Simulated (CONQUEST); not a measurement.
Crystal: CdSe.

```
CELL_PARAMETERS angstrom
4.34202 0.00000 0.00000
0.00000 4.34202 0.00000
0.00000 0.00000 6.14054
ATOMIC_POSITIONS crystal
Cd 0.00000 0.00000 0.00000
Cd 0.50000 0.50000 0.50000
Se 0.00000 0.50000 0.75000
Se 0.50000 0.00000 0.25000
```

Measurements of this composition are mostly on another form, of space group No. 186.

- Program: CONQUEST 1.3
- Task: single point
- Functional: PBE
- Potentials or basis: PseudoDojo NC PBE, DZP, grid cutoff 120 Ha
- k mesh: 6 × 6 × 5
- Occupations: fermi-dirac, width 0.05 eV
- Spin: no spin polarisation

On this cell: pressure 2.1 GPa; largest force zero by symmetry; band gap on the k mesh 0.71 eV.

The same run follows on a disturbed copy (atoms moved at random, drawn with an rms of 0.05 Å):

```xyz
4
Lattice="4.3420 0.0000 0.0000 0.0000 4.3420 0.0000 0.0000 0.0000 6.1405" Properties=species:S:1:pos:R:3 pbc="T T T"
Cd    0.0212    4.3026    0.0083
Cd    2.1922    2.1315    3.0786
Se    2.1484    0.0349    1.5878
Se    4.3194    2.2059    4.6580
```

Task: What changes?

Result: The energy moves by +13.9 meV/atom; pressure 2.3 GPa; largest force 0.565 eV/Å; band gap on the k mesh 0.66 eV.

Forces in eV/Å, atoms in the order of the input:
```
Cd  -0.194  0.445  0.268
Cd  -0.194  0.445  0.268
Se   0.206 -0.456 -0.262
Se   0.206 -0.456 -0.262
```

Caveats: the box holds several primitive cells, so bands are folded and the points are those of the box's own zone; the basis of atomic orbitals isn't converged, which shifts pressures, moduli and gaps.

Two timed runs behind this (PBE single point) took 24 s of wall time each, on one thread of AMD EPYC 9B45 (Zen 5). Launch command: `Conquest`. The hosts were shared with other jobs.
